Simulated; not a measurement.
# Fe2B (I4/mcm): equation of state

The task here is to estimate one member of a computed series from the others.

The COD entry's cell or inner coordinates are ideal or old and differ from later refinements, so a difference from it is no clean test against experiment.

Method: DFT PBE, scalar-relativistic, plane waves, PAW.

Spin polarisation is switched off on purpose; where the compound carries moments, volume, stiffness and gap are then not the real material's.

## The starting structure

The structure is tetragonal, space group I4/mcm (No. 140). The conventional cell has a = 4.918 Å, b = 4.918 Å, c = 4.249 Å, α = 90.00°, β = 90.00°, γ = 90.00°. Fe (site symmetry m2m) has 4 B at 2.12 Å and 3 Fe at 2.31 to 2.42 Å as nearest neighbours. Around B (site symmetry 422) lie 8 Fe at 2.12 Å and 2 B at 2.12 Å.

As a file:

```cif
data_structure
_symmetry_space_group_name_H-M 'I4/mcm'
_symmetry_Int_Tables_number 140
_cell_length_a 4.9178
_cell_length_b 4.9178
_cell_length_c 4.2492
_cell_angle_alpha 90.000
_cell_angle_beta 90.000
_cell_angle_gamma 90.000
_cell_volume 102.76
loop_
_atom_site_label
_atom_site_type_symbol
_atom_site_symmetry_multiplicity
_atom_site_Wyckoff_symbol
_atom_site_fract_x
_atom_site_fract_y
_atom_site_fract_z
_atom_site_occupancy
Fe1 Fe 8 h 0.66641 0.16641 0.00000 1
B1 B 4 a 0.00000 0.00000 0.75000 1
```

This cell comes from an earlier session at PBE: 8.564 Å³/atom at 0.00 GPa, on a 12×12×12 mesh.

Volume factors to run: 0.980, 1.020, 0.960, 1.040.

Set-up of the first run:

input.yaml reads:

```yaml
crystal:
  lattice:
    - [-2.4423896046, 2.4423896046, 2.1103175255]
    - [2.4423896046, -2.4423896046, 2.1103175255]
    - [2.4423896046, 2.4423896046, -2.1103175255]
  atoms:
    - { symbol: Fe, position: [0.1664067021, 0.6664067021, 0.8328134042] }
    - { symbol: Fe, position: [0.3335932979, 0.1664067021, 0.5] }
    - { symbol: Fe, position: [0.8335932979, 0.3335932979, 0.1671865958] }
    - { symbol: Fe, position: [0.6664067021, 0.8335932979, 0.5] }
    - { symbol: B, position: [0.75, 0.75, 0.0] }
    - { symbol: B, position: [0.25, 0.25, 0.0] }
basis:
  ecutwfc: 420
  ecutrho_ratio: 4
kpoints:
  mp_grid: { grid: [12, 12, 12] }
hamiltonian:
  xc: pbe
scf:
  occupations: { method: gaussian, width: 0.05 }
output:
  forces: true
  stress: true
  eigenvalues: true
relax:
  f_tol: 0.01
  max_steps: 40
  cell: { stress_tol: 0.1, fix: [volume] }
```

Run with:

```sh
$ dft run input.yaml --threads 1 --pin off --max-ram 2560MiB --backend cpu --events-out ev --progress --plain --runs-dir out
```

Steps of the session up to this table: Scaling the volume by 0.980; At 1.020 of the relaxed volume; Volume × 0.960; Volume × 1.040.

One of the session's tables, all rows but one given; the rest of the session is left out.

It belongs to the step «The fit». 

| volume (Å³/atom) | energy (meV/atom) | pressure (GPa) |
| --- | --- | --- |
| 8.221 | 14.07 | 13.46 |
| 8.392 | 3.44 | 6.36 |
| 8.564 | 0.00 | 0.00 |
| 8.735 | ? | ? |
| 8.906 | 11.86 | -10.83 |

Q: Estimate the row for volume (Å³/atom) = 8.735 from the others.

Worked estimate for «energy (meV/atom)». A straight line through the neighbours (8.564, 0.00) and (8.906, 11.86) gives 0.00 + (11.86 − 0.00) × (8.735 − 8.564) / (8.906 − 8.564) = 5.93; a parabola fitted to 3 rows on both sides gives 2.82.

**Answer.** energy (meV/atom): 3.03; pressure (GPa): -5.71. In «energy (meV/atom)» the line misses by +2.90 and the parabola by -0.21.

Time and hardware: 5 of the runs behind this (inputs of 6 atoms) needed 3.2 to 4.7 min of wall time each (median 3.8 min), on one thread of AMD EPYC (Zen 3). The hosts were shared, so the times are rough. The program was a development build.
